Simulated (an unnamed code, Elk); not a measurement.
## ScCu: near-edge spectrum at the Sc L2,3 edge

```yaml
crystal:
  lattice:
    - [3.24087, 0.00000, 0.00000]
    - [0.00000, 3.24087, 0.00000]
    - [0.00000, 0.00000, 3.24087]
  atoms:
    - { symbol: Sc, position: [0.50000, 0.50000, 0.50000] }
    - { symbol: Cu, position: [0.00000, 0.00000, 0.00000] }
```

Atom numbers follow the list: Sc1, Cu2.

The cell is the one relaxed in the Materials Project (mp-1169), not relaxed further here; entries there can be hypothetical.

Computed with Elk 11.2.3 with local patches, DFT, PBE, all-electron APW+lo, Dirac cores, scalar-relativistic bands with second-variational spin-orbit coupling.

Numerical set-up: a Γ-centred 10×10×10 k mesh, Fermi–Dirac smearing of 0.272 eV, R·Kmax = 8 on the mean sphere radius, lmax = 10, no spin polarisation; the unnamed code's LAPW agrees with Elk's plain run of this crystal in finding no gap (where the two part, Elk's levels and gaps are left out); second-variational spin–orbit splittings of p shells run somewhat low.

The Sc 2p shell is put among the bands by a local orbital, and Im ε is summed over dipole transitions between independent particles: no core hole and no many-body shifts, Lorentzian width 0.27 eV, then smoothed by a Gaussian of σ = 0.45 eV. The mean is that of the xx, yy and zz components. Energies count from the threshold (the core level to the lowest empty state), 381 eV on the Kohn–Sham scale; measured edges lie higher. Transitions from the deeper spin–orbit partner start 4.6 eV higher, and overlap the range shown. Heights depend on the basis, and the smearing of the occupations adds weight just under the threshold. Peak positions grow less certain, by 1 to 2 eV, past some 12 eV over an onset, and fine ripples come from the finite k mesh.

(1) Where do the distinct peaks (prominence of 5 units or more within the range shown) of the orientation-averaged spectrum lie (height, with the largest as 100)?

(2) Tabulate the spectrum, scaled to 100 at the maximum of the mean.

Answers

(1) 2.6 eV (100), 4.6 eV (67), 7.2 eV (79).

(2) 
| E − threshold (eV) | mean |
| --- | --- |
| -1.4 | 4 |
| -0.9 | 8 |
| -0.3 | 16 |
| 0.2 | 32 |
| 0.7 | 48 |
| 1.3 | 63 |
| 1.8 | 80 |
| 2.3 | 96 |
| 2.9 | 98 |
| 3.4 | 77 |
| 3.9 | 62 |
| 4.5 | 67 |
| 5.0 | 65 |
| 5.5 | 58 |
| 6.0 | 60 |
| 6.6 | 71 |
| 7.1 | 79 |
| 7.6 | 73 |
| 8.2 | 59 |
| 8.7 | 54 |
| 9.2 | 53 |
| 9.8 | 45 |
| 10.3 | 36 |
| 10.8 | 31 |
| 11.4 | 30 |
| 11.9 | 29 |
| 12.4 | 27 |
| 13.0 | 27 |
| 13.5 | 26 |
| 14.0 | 25 |
| 14.5 | 25 |
| 15.1 | 23 |
| 15.6 | 20 |
| 16.1 | 20 |
| 16.7 | 21 |
| 17.2 | 20 |
| 17.7 | 19 |

Wall times with 2 atoms in the input: unnamed code, 16 s, on one thread (processor not recorded). Time covers all that its run computed. The unnamed code was a development build.
